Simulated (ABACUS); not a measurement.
HfH2: single point with PBE

HfH2:

```xyz
3
Lattice="-1.7390 1.7390 2.1805 1.7390 -1.7390 2.1805 1.7390 1.7390 -2.1805" Properties=species:S:1:pos:R:3 pbc="T T T"
Hf    0.0000    0.0000    0.0000
H     1.7390    0.0000    1.0902
H     0.0000    1.7390    1.0902
```

```
Program                                       : ABACUS 3.10.1
Task                                          : single point
Functional                                    : PBE
Potentials or basis                           : PseudoDojo NC SR 0.4.1 PBE standard
Cutoff                                        : 1361 eV
Density cutoff                                : 5442 eV
Basis                                         : DZP LCAO (the cutoffs set its grid)
k mesh                                        : 11 × 11 × 11
Occupations                                   : fermi-dirac, width 0.05 eV
Spin                                          : no spin polarisation
Orbital files                                 : Hf Hf_confined-atom_8au_3s2p2d1f.orb, H H_confined-atom_6au_2s1p.orb
Radial cutoff of the potentials (pseudo_rcut) : 10 bohr
SCF threshold on the density                  : 1e-07
Max SCF steps                                 : 100
Eigensolver                                   : genelpa
Mixing                                        : broyden
Mixing share                                  : 0.7
Symmetry key                                  : 1
Bands                                         : 11
```

* Pressure: 0.2 GPa
* Band gap on the k mesh: none (metal or under the smearing width)
* Mulliken charges: Hf +1.10; H -0.55 e

Stress tensor (GPa, compression positive):
```
 0.41  0.00  0.00
 0.00  0.41  0.00
 0.00  0.00 -0.36
```

Levels at points of the mesh, in eV from the Fermi level:
```
           k point  band 3  band 4  band 5  band 6  band 7  band 8  band 9  band 10  band 11
(0.00, 0.00, 0.00)  -31.06  -31.01  -11.33   -1.42   -0.50   -0.50    0.33     1.87     3.21
```

Run time: 26 s on 4 MPI ranks on Intel(R) Xeon(R) Processor @ 2.50GHz (Skylake/Cascade Lake), on a shared host, peak memory 0.44 GiB a rank.

Caveat: the atomic orbitals were generated for these runs and aren't a published set; Mulliken charges move with the basis; the basis of atomic orbitals isn't converged, which shifts pressures, moduli and gaps. Spin-orbit coupling is left out, which matters for the levels of Hf.
